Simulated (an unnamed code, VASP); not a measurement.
Two plane-wave programs on SiC

```
CELL_PARAMETERS angstrom
3.07569 0.00000 0.00000
-1.53785 2.66363 0.00000
0.00000 0.00000 10.07065
ATOMIC_POSITIONS crystal
Si 0.00000 0.00000 0.18789
Si 0.00000 0.00000 0.68789
Si 0.33333 0.66667 0.43784
Si 0.66667 0.33333 0.93784
C 0.00000 0.00000 0.00046
C 0.00000 0.00000 0.50046
C 0.33333 0.66667 0.24980
C 0.66667 0.33333 0.74980
```

The cell is a database's computed one.

Alike in both runs: task relaxation of cell and atoms; functional RPBE; dispersion D4; k mesh 10 × 10 × 3; occupations fermi-dirac, width 0.05 eV; no spin polarisation.

|  | VASP | unnamed code |
| --- | --- | --- |
| version | VASP 6.6.1 | unnamed code |
| potentials or method | VASP PAW PBE potentials, release 64 (Si, C) | unnamed-code PAW |
| plane-wave cutoff (eV) | 600 | 420 |
| valence electrons in the cell | 32 | 32 |

```tsv
	VASP	unnamed code	unnamed code less VASP
gap on the k mesh at the Fermi level, each at its own relaxed structure (eV)	2.24	2.25	+0.003
relaxed volume (Å³/atom)	10.14	10.18	+0.033
relaxed cell length with the largest relative difference (Å)	10.015	10.026	+0.0109
energy change over the relaxation (meV/atom)	-2	-1	+0.7
```

Caveats: the PAW data sets were made with another functional, which shifts forces and pressure a little (VASP); an odd mesh through Γ misses points on the zone boundary, where band edges often lie (VASP); odd divisions of the mesh miss points on the zone boundary, where band edges often lie, so the gap on the mesh can be too wide (unnamed code); the plane-wave basis is chosen anew once the cell has moved, so the energies of steps on either side of that aren't comparable (unnamed code); the PAW data sets come from PBE, with cores solved anew for the run's functional, which leaves a small shift of forces and pressure (unnamed code). A hybrid or GW would open this gap; RPBE tends to underestimate it.

Time and hardware:

- unnamed code: 16 s of wall time on 4 threads of an Intel Xeon at 2.7 GHz, started by `dft run input.yaml --threads 4 --pin off --max-ram 11264MiB --backend cpu --events-out ev --progress --plain --runs-dir out`.

Each run was timed once on a host shared with other jobs, which can slow it. The unnamed code's time covers its whole relaxation, of 7 steps. The unnamed code was a development build.
